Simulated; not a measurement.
# HfS2: the effect of functional

HfS2:

```
Hf S
1.0
     3.61524    0.00000    0.00000
    -1.80762    3.13089    0.00000
     0.00000    0.00000    6.01492
Hf S
1 2
Direct
  0.00000 0.00000 0.00000
  0.33333 0.66667 0.23605
  0.66667 0.33333 0.76395
```

The cell is a database's computed one.

The cell isn't the ideal one: volume scaled by 0.98.

Alike in all runs:

```yaml
Program: an electronic-structure code
Task: single point
Potentials_or_basis: all-electron LAPW, scalar-relativistic
Basis_error_allowed: 0.002 eV/atom
k_mesh: 8 × 8 × 5
Occupations: fermi-dirac, width 0.05 eV
Spin: no spin polarisation
```

| functional | cutoff | gap on the mesh (eV) | pressure (GPa) | largest force (eV/Å) |
| --- | --- | --- | --- | --- |
| LDA | 238 eV (chosen from the basis error) | ? | ? | ? |
| PBEsol | 238 eV (chosen from the basis error) | 1.09 | 0.5 | 0.24 |
| r2SCAN | 237 eV (chosen from the basis error) | 1.50 | 2.9 | 0.34 |

Task: What does the run with functional LDA give?

Result: gap on the mesh 1.02 eV; pressure -2.0 GPa; largest force 0.04 eV/Å.

Caveats: spin-orbit coupling is left out, which moves the levels of the heavy elements; an odd mesh through Γ misses points on the zone boundary, where band edges often lie; this functional lacks dispersion, which binds the layers, so the pressure and a relaxed spacing across them are unreliable (some runs).

Wall time of the runs with 3 atoms in the input: LDA single point, 3.7 s; PBEsol single point, 3.8 s; r2SCAN single point, 5.2 s. They ran on 2 threads of AMD EPYC 9R45 (Zen 5). The times give a sense of scale, and aren't a controlled comparison. The hosts were shared, so the times are rough. The program was a development build.
